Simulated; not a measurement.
The system is SiOs.

```
Os Si
1.0
     2.93779    0.00000    0.00000
     0.00000    2.93779    0.00000
     0.00000    0.00000    2.93779
Os Si
1 1
Direct
  0.00000 0.00000 0.00000
  0.50000 0.50000 0.50000
```

The cell comes from a database or a generator and needn't be the stable form of this composition.

Program: an electronic-structure code. Alike in all runs: cell as given.

Question: Order these runs on this cell by their pressure, lowest first.
A. level B3LYP5+D4; potentials or basis NC; spin collinear, program default start; k mesh 5 × 5 × 5; cutoff (eV) 1007; smearing cold 0.005 eV; other keys magnetization = spin_polarized True; scf.occupations.method = cold; …; mesh quality coarse
B. level HISS; potentials or basis built-in PAW accurate; spin off; k mesh 6 × 6 × 6; cutoff (eV) 700; smearing fermi-dirac 0.05 eV; mesh quality not flagged
C. level PBE+D4+U; potentials or basis built-in PAW; spin SOC, no magnetisation; U Os d U = 5 eV; k mesh 9 × 9 × 9; cutoff (eV) 420; smearing methfessel-paxton 0.1 eV; hubbard projectors all-electron-ortho-atomic; double counting fll; points for each segment of the path 14; other keys scf.mixing.preconditioner = none; mesh quality not flagged

Answer: B (-7.3 GPa), C (-4.5 GPa), A (-1.3 GPa).

Caveats: some runs use coarse meshes; pairwise dispersion overbinds metals, which lowers pressure and volume (some runs); the thresholds are loose for stress (some runs); the potentials were made for another functional, which shifts forces and pressure (some runs); U without spin polarisation on a metal has little footing (some runs); the U is typed as a test and isn't derived for this compound (some runs); the PAW data sets were made with another functional, which shifts forces and pressure a little (some runs).

Timing: 3 timed runs behind this (inputs of 2 atoms) took 10 to 43 s of wall time each, on 2 threads of Arm Neoverse V2. Among them: PBE+D4+U band structure with spin-orbit coupling, 10 s. The hosts were shared with other jobs. The program was a development build.
